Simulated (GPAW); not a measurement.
# TiRh (P4/mmm) in GPAW: equation of state with r2SCAN

Aim: the equation of state of TiRh with r2SCAN.

Everything below comes from runs of GPAW 26.7.0. Logs are shortened: lines on timing, memory, paths and dates and some standing lists are left out, and cuts for length are marked. The log counts tension as positive stress, the text compression.

### Step 1. Starting point

It takes space group P4/mmm (No. 123, tetragonal). Conventional cell: a = 2.988 Å, b = 2.988 Å, c = 3.350 Å, α = 90.00°, β = 90.00°, γ = 90.00°. Rh (site symmetry 4/mmm) is surrounded by 8 Ti at 2.70 Å and 4 Rh at 2.99 Å. Ti (site symmetry 4/mmm) has 8 Rh at 2.70 Å and 4 Ti at 2.99 Å as nearest neighbours.

### Step 2. Equation of state, r2SCAN

File run.py:

```python
from ase import Atoms
from ase.eos import EquationOfState
from ase.io import Trajectory
from ase.units import GPa
from gpaw import GPAW, PW

atoms = Atoms(['Rh', 'Ti'],
              cell=[[2.988, 0.0, 0.0],
                    [0.0, 2.988, 0.0],
                    [0.0, 0.0, 3.35]],
              scaled_positions=[[0.0, 0.0, 0.0],
                                [0.5, 0.5, 0.5]],
              pbc=True)

traj = Trajectory('eos.traj', 'w')
volumes, energies = [], []
for x in [0.94, 0.96, 0.98, 1.0, 1.02, 1.04, 1.06]:
    a = atoms.copy()
    a.set_cell(atoms.cell * x**(1 / 3), scale_atoms=True)
    calc = GPAW(mode=PW(600),
                xc='MGGA_X_R2SCAN+MGGA_C_R2SCAN',
                kpts={'size': (7, 7, 7), 'gamma': True},
                occupations={'name': 'fermi-dirac', 'width': 0.05},
                nbands=26,
                convergence={'density': 1e-05, 'energy': 1e-05},
                maxiter=150,
                txt=f'eos-{x:.2f}.txt')
    a.calc = calc
    energies.append(a.get_potential_energy(force_consistent=True))
    volumes.append(a.get_volume())
    p = -a.get_stress()[:3].mean() / GPa
    calc.write(f'eos-{x:.2f}.gpw')
    traj.write(a)
    print(f'{x:.2f} {volumes[-1]:10.4f} A^3 {energies[-1]:14.6f} eV {p:9.3f} GPa', flush=True)

v0, e0, B = EquationOfState(volumes, energies, eos='birchmurnaghan').fit()
print(f'V0 = {v0:.4f} A^3, E0 = {e0:.6f} eV, B0 = {B / GPa:.2f} GPa')
```

Potentials or basis: GPAW PAW data sets (gpaw-data 1.2.1), pw.

Launch:

```sh
OMP_NUM_THREADS=1 python run.py
```

What it wrote:

```text
__  _  _
 | _ |_)|_||  |
 |__||  | ||/\| - 26.7.0

Input parameters:
  mode=PW(ecut=600.0),
  convergence={'density': 1e-05, 'energy': 1e-05},
  kpts=MonkhorstPack(size=(7, 7, 7), gamma=True),
  maxiter=150,
  nbands=26,
  occupations=Occupations(name='fermi-dirac', width=0.05),
  xc=XC(name='MGGA_X_R2SCAN+MGGA_C_R2SCAN')

Diagonalizing LCAO Hamiltonian
Converting LCAO to pw mode
   .------.
  /|      |
 * |      |
 | |  Ti  |
 | .------.
 |/      /
 Rh-----*

Atoms  # Å, Bohr magnetons
|   | symbol |        x |        y |        z |    initial magnetic moments |
|---|--------|----------|----------|----------|-----------------------------|
| 0 |     Rh | 0.000000 | 0.000000 | 0.000000 | ( 0.0000,  0.0000,  0.0000) |
| 1 |     Ti | 1.463502 | 1.463502 | 1.640807 | ( 0.0000,  0.0000,  0.0000) |

Unit cell  # Å
| periodic |        x |        y |        z |  lengths |    angles |
|----------|----------|----------|----------|----------|-----------|
|      yes | 2.927003 | 0.000000 | 0.000000 | 2.927003 | 90.000000 |
|      yes | 0.000000 | 2.927003 | 0.000000 | 2.927003 | 90.000000 |
|      yes | 0.000000 | 0.000000 | 3.281613 | 3.281613 | 90.000000 |

Number of symmetries: 16
Symmetry operations  # r_c * U_cc + t_c -> r_c
|    | kind |            matrix            |
|----|------|------------------------------|
|  0 |  E   |  1, 0, 0,  0, 1, 0,  0, 0, 1 |
|  1 |  σ   |  1, 0, 0,  0, 1, 0,  0, 0,-1 |
|  2 |  σ   |  1, 0, 0,  0,-1, 0,  0, 0, 1 |
|  3 |  C2  |  1, 0, 0,  0,-1, 0,  0, 0,-1 |
|  4 |  σ   |  0, 1, 0,  1, 0, 0,  0, 0, 1 |
|  5 |  C2  |  0, 1, 0,  1, 0, 0,  0, 0,-1 |
|  6 |  C4  |  0, 1, 0, -1, 0, 0,  0, 0, 1 |
|  7 |  S4  |  0, 1, 0, -1, 0, 0,  0, 0,-1 |
|  8 |  C4  |  0,-1, 0,  1, 0, 0,  0, 0, 1 |
|  9 |  S4  |  0,-1, 0,  1, 0, 0,  0, 0,-1 |
| 10 |  σ   |  0,-1, 0, -1, 0, 0,  0, 0, 1 |
| 11 |  C2  |  0,-1, 0, -1, 0, 0,  0, 0,-1 |
| 12 |  σ   | -1, 0, 0,  0, 1, 0,  0, 0, 1 |
| 13 |  C2  | -1, 0, 0,  0, 1, 0,  0, 0,-1 |
| 14 |  C2  | -1, 0, 0,  0,-1, 0,  0, 0, 1 |
| 15 |  i   | -1, 0, 0,  0,-1, 0,  0, 0,-1 |

BZ-sampling:
  Number of BZ points: 343
  Number of IBZ points: 40

  Monkhorst-Pack size: [7, 7, 7]
  Monkhorst-Pack shift: [0, 0, 0]

K-points  # in reciprocal-cell coordinates
|     |                                coordinates |     weight |
|-----|--------------------------------------------|------------|
|   0 | (  0.00000000,   0.00000000,   0.00000000) | 0.00291545 |
|   1 | (  0.00000000,   0.00000000,   0.14285714) | 0.00583090 |
|   2 | (  0.00000000,   0.00000000,   0.28571429) | 0.00583090 |
|   3 | (  0.00000000,   0.00000000,   0.42857143) | 0.00583090 |
|   4 | (  0.14285714,   0.00000000,   0.00000000) | 0.01166181 |
|   5 | (  0.14285714,   0.00000000,   0.14285714) | 0.02332362 |
|   6 | (  0.14285714,   0.00000000,   0.28571429) | 0.02332362 |
|   7 | (  0.14285714,   0.00000000,   0.42857143) | 0.02332362 |
|   8 | (  0.14285714,   0.14285714,   0.00000000) | 0.01166181 |
|   9 | (  0.14285714,   0.14285714,   0.14285714) | 0.02332362 |
| ... |                                            |            |
|  39 | (  0.42857143,   0.42857143,   0.42857143) | 0.02332362 |

Plane wave coefficients: 958
Cutoff: 600.0 eV

Spin-components: 1 (collinear spins)
Bands:           26
Projectors:      12
Spin-degeneracy: 2
Datatype:        complex128

Parallelization:
  kpt:    1
  domain: 1
  band:   1

Density:
  Valence electrons: 27.0
  Components: 1
  Grid points: [18 18 20]
  Charge: 0.0  # |e|

Potential:
  Grid points: [18 18 20]

species:
  Rh:
    name:    Rhodium
    Z:       45.0
    valence: 15
    core:    30
    charge:  0.0  # [|e|]
    compensation charges:
      type: gauss
      rc: 0.38  # [Å]
      lmax: 2
    cutoffs:
      filter: 2.48  # [Å]
      core: 2.35  # [Å]
    projectors
    | kind |    occ | energy [eV] | rcut [Å] |
    |------|--------|-------------|----------|
    |   5s |  1.000 |      -4.297 |    1.270 |
    |   4p |  6.000 |     -50.429 |    1.381 |
    |   5p |  0.000 |      -0.852 |    1.381 |
    |   4d |  8.000 |      -5.942 |    1.244 |
    |    s |        |      22.915 |    1.270 |
    |    d |        |      21.270 |    1.244 |

    Using partial waves for Rh as LCAO basis

  Ti:
    name:    Titanium
    Z:       22.0
    valence: 12
    core:    10
    charge:  0.0  # [|e|]
    compensation charges:
      type: gauss
      rc: 0.38  # [Å]
      lmax: 2
    cutoffs:
      filter: 2.23  # [Å]
      core: 1.02  # [Å]
    projectors
    | kind |    occ | energy [eV] | rcut [Å] |
    |------|--------|-------------|----------|
    |   3s |  2.000 |     -62.623 |    1.270 |
    |   4s |  2.000 |      -4.466 |    1.270 |
    |   3p |  6.000 |     -38.862 |    1.058 |
    |   4p |  0.000 |      -1.466 |    1.058 |
    |   3d |  2.000 |      -4.258 |    1.058 |
    |    d |        |      22.953 |    1.058 |

    Using partial waves for Ti as LCAO basis

Reference energy: -153358.661282  # eV

eigensolver:
  PPCG
  Converge bands: occupied
  niter=2

density mixing:
  MSR1-Mixer
  Pratt-step length: 0.05
  Maximum mixing coefficient: 0.75
  Old densities: 10
  SVD Regularization: 0.005
  Good broyden scale: 1.0
  Trust region scale: 1.0
  Backstep threshold: 4.0
  History deletion threshold: 6.0
  Fourier metric: weight=20.0, sigma=0.015

occupation numbers:
  Fermi-Dirac:
    width: 0.0500  # eV

poisson solver:
  ecut: 4800.0  # eV

xc functional:
  name: MGGA_X_R2SCAN+MGGA_C_R2SCAN with 2 nearest neighbor stencil

convergence criteria:
[... 6 lines left out ...]
|iter     | |      energy | eigst |  dens |
|---------|-|-------------|-------|-------|
|iter:   1| |  -40.733267 | +0.25 |       |
|iter:   2| |  -33.289604 | -1.62 | -1.07 |
|iter:   3| |  -33.018795 | -2.24 | -1.19 |
|iter:   4| |  -32.751064 | -2.09 | -1.33 |
|iter:   5| |  -32.738154 | -2.71 | -1.76 |
|iter:   6| |  -32.742910 | -3.26 | -2.12 |
|iter:   7| |  -32.746327 | -3.41 | -2.44 |
|iter:   8| |  -32.746262 | -4.42 | -2.79 |
|iter:   9| |  -32.746237c| -5.60 | -3.20 |
|iter:  10| |  -32.746232c| -6.56 | -3.54 |
|iter:  11| |  -32.746230c| -6.97 | -3.96 |
|iter:  12| |  -32.746230c| -7.99c| -4.71 |
|iter:  13| |  -32.746230c| -8.36c| -5.34c|

Converged in 13 steps
Energy contributions relative to reference atoms: (reference = -153358.661282)

Energy contributions:
  Kinetic:           9.048802
  Coulomb:         -10.509852
  Zero:             -0.199604
  External:          0.000000
  Xc:              -31.078358
  Entropy:          -0.014439
  Spinorbit:         0.000000
  ----------------------------
  Free energy:     -32.753449
  Extrapolated:    -32.746230

dipole moment: (-8.836929, -8.836929, -9.907534)  # |e|*Ang

Fermi level: 11.755
Eigenvalues  # (at kpt = [0.000, 0.000, 0.000])
| band index |      eig [eV] | occ [0-2] |
|------------|---------------|-----------|
|          0 |       -48.114 |     2.000 |
|        ... |               |           |
|          5 |       -23.135 |     2.000 |
|          6 |       -23.135 |     2.000 |
|          7 |         3.602 |     2.000 |
|          8 |         5.798 |     2.000 |
|          9 |         5.969 |     2.000 |
|         10 |         8.957 |     2.000 |
[... 8 lines left out ...]
|         19 |        22.676 |     0.000 |
|         20 |        22.676 |     0.000 |
|        ... |               |           |
|         25 |        31.726 |     0.000 |

No gap
No difference between direct/indirect transitions

Stress tensor  # eV/Ang^3
|         x |         y |         z |
|-----------|-----------|-----------|
| -0.071223 |  0.000000 |  0.000000 |
|  0.000000 | -0.071223 |  0.000000 |
|  0.000000 |  0.000000 | -0.088533 |

# Writing to eos-0.94.gpw (mode='')
```

It took 6.8 min on 1 thread of Arm Neoverse V2, shared host; peak memory 1.2 GiB.

What came out:

```yaml
Equilibrium_volume: "14.86 Å³/atom (rough: see the caveat)"
Bulk_modulus_at_fixed_shape_and_positions: 205 GPa (rough)
```

Energy against volume, from the lowest point:
```
volume (Å³/atom)  energy (meV/atom)
          14.057              30.26
          14.356              11.23
          14.656               1.44
          14.955               0.00
          15.254               6.00
          15.553              18.66
          15.852              37.26
```

Caveat: the cell was scaled at fixed shape and fractional positions, which overstates the stiffness of a crystal with free parameters, most of all of layers and chains; the PAW data sets were made with another functional, which shifts forces and pressure a little.
